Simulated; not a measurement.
**K₃HS₂O₈: gradients before and after relaxing the atoms**

Start: a Materials Project structure (computed, not necessarily an observed phase).

Space group C2/m (No. 12); a = 9.7549, b = 5.8372, c = 7.8040 Å, β = 110.11°.

```
site  Wyckoff  site symmetry       x       y       z
  K1       4i              m  0.2028  0.0000  0.6119
  K3       2a            2/m  0.0000  0.0000  0.0000
   H       2b            2/m  0.5000  0.0000  0.0000
   S       4i              m  0.4203  0.0000  0.2326
  O7       8j              1  0.4930  0.7898  0.7002
  O9       4i              m  0.7177  0.0000  0.7286
 O13       4i              m  0.3813  0.0000  0.0212
```

One atom of each set is listed; the run and its k-mesh use a cell of 14 atoms with edges of 5.68, 5.68, 7.80 Å.

The numbers come from a DFT calculation (PBE, plane waves and PAW, scalar-relativistic, 420 eV cutoff, Γ-centred 4×4×3 k-points, Fermi–Dirac smearing 0.02 eV).

The largest force at the start is 0.35 eV/Å. Relaxing the ions at fixed cell moves them by 0.036 Å at most (atom 7, O) and 0.027 Å rms. End positions:

K1 (0.1998, 0.0000, 0.6077)
K3 (0.0000, 0.0000, 0.0000)
H (0.5000, 0.0000, 0.0000)
S (0.4218, 0.0000, 0.2357)
O7 (0.4911, 0.7892, 0.6954)
O9 (0.7175, 0.0000, 0.7285)
O13 (0.3831, 0.0000, 0.0244)

```csv
site,moved (Å),first shell before,first shell after,V_zz before (10²¹ V/m²),η before
K1,0.036,10 O at 2.91–3.07 Å,10 O at 2.90–3.13 Å,0.81,0.84
K3,0.000,10 O at 2.84–3.17 Å,10 O at 2.84–3.16 Å,-1.94,0.44
H,0.000,"2 O at 1.23 Å, angle 180°","2 O at 1.22 Å, angle 180°",-0.33,0.94
S,0.024,4 O at 1.48–1.56 Å,4 O at 1.48–1.56 Å,3.04,0.05
O7,0.036,1 S at 1.48 Å,1 S at 1.49 Å,13.08,0.05
O9,0.002,1 S at 1.48 Å,1 S at 1.48 Å,13.11,0.07
O13,0.026,"1 H at 1.23 Å, 1 S at 1.56 Å, angle 104°","1 H at 1.22 Å, 1 S at 1.56 Å, angle 105°",13.41,0.63
```

Q: What are V_zz and η after the relaxation?

A: 

```
site  V_zz after  η after  change of V_zz
  K1        0.82     0.75           +0.01
  K3       -1.92     0.42           +0.02
   H       -0.36     1.00           -0.03
   S        2.95     0.13           -0.09
  O7       13.34     0.05           +0.26
  O9       13.16     0.05           +0.05
 O13       13.50     0.59           +0.09
```

The largest change of V_zz is on O7, from 13.08 to 13.34. The whole tensor moves most on O9, by 0.58 along its most changed direction. In per cent, |V_zz| changes by -1 to +2 on K, -3 on S, 0 to +2 on O (all sites that start above 0.5).

Timing: of two timed runs behind this (inputs of 14 atoms), the shorter needed 19 s of wall time and the longer 59 s, on one thread of Arm Neoverse V1. Launch command: `dft run input.yaml --threads 1 --pin off --max-ram 2560MiB --backend cpu --events-out ev --progress --plain --runs-dir out`. The hosts were shared with other jobs. The program was a development build.
